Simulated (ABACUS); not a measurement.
Runs of ABACUS 3.10.1 on CaC2. Symmetry: I4/mmm, No. 139, tetragonal system. The conventional cell has a = 3.869 Å, b = 3.869 Å, c = 6.404 Å, α = 90.00°, β = 90.00°, γ = 90.00°. Around Ca (site symmetry 4/mmm) lie 10 C at 2.58 to 2.81 Å. Around C (site symmetry 4mm) lie 1 C at 1.25 Å. The cell comes from a database or a generator and needn't be the stable form of this composition.

```csv
task,potentials or basis,cell,k mesh,symmetry key,threshold of the eigensolver,path,points for each segment of the path,gap on the mesh (eV),pressure (GPa),V0 of scaled cells (Å³/atom),B0 (GPa),largest force (eV/Å)
single point,"PseudoDojo NC SR 0.4.1 PBEsol standard, plane waves",as given,10 × 10 × 10,1,-,-,-,(a),-1.2,-,-,0.76
equation of state,"PseudoDojo NC SR 0.4.1 PBEsol standard, plane waves",as given,10 × 10 × 10,1,-,-,-,-,-,15.78,97,-
single point,"PseudoDojo NC SR 0.4.1 PBEsol standard, plane waves","atoms moved at random, drawn with an rms of 0.05 Å",10 × 10 × 10,1,-,-,-,1.20,-1.4,-,-,0.57
equation of state,"SPMS ONCV 1.0 PBE, plane waves",as given,8 × 8 × 8,1,-,-,-,-,-,15.78,97,-
single point,"SPMS ONCV 1.0 PBE, plane waves",as given,8 × 8 × 8,1,-,-,-,1.20,-1.2,-,-,0.72
```

Alike in all rows: level PBEsol; no spin polarisation; cutoff (eV) 1116; smearing fermi-dirac 0.05 eV.

**Question.** Estimate the missing entries.

**Answer.** (a) 1.21.

Caveats: the cell was scaled at fixed shape and fractional positions, which overstates the stiffness of a crystal with free parameters, most of all of layers and chains (some runs); the potentials were made for another functional, which shifts forces and pressure (some runs).

A k mesh can miss the band edges.

Wall time of the runs with 3 atoms in the input: PBEsol band structure, 13 s; PBEsol single point (2 runs), 29 s to 2.8 min each; PBEsol equation of state (2 runs), 40 s to 4.5 min each. They ran on 4 MPI ranks of various Intel Xeon processors. Launch command: `OMP_NUM_THREADS=1 mpirun -np 4 abacus > log`. The times give a sense of scale, and aren't a controlled comparison. The hosts were shared, so the times are rough.
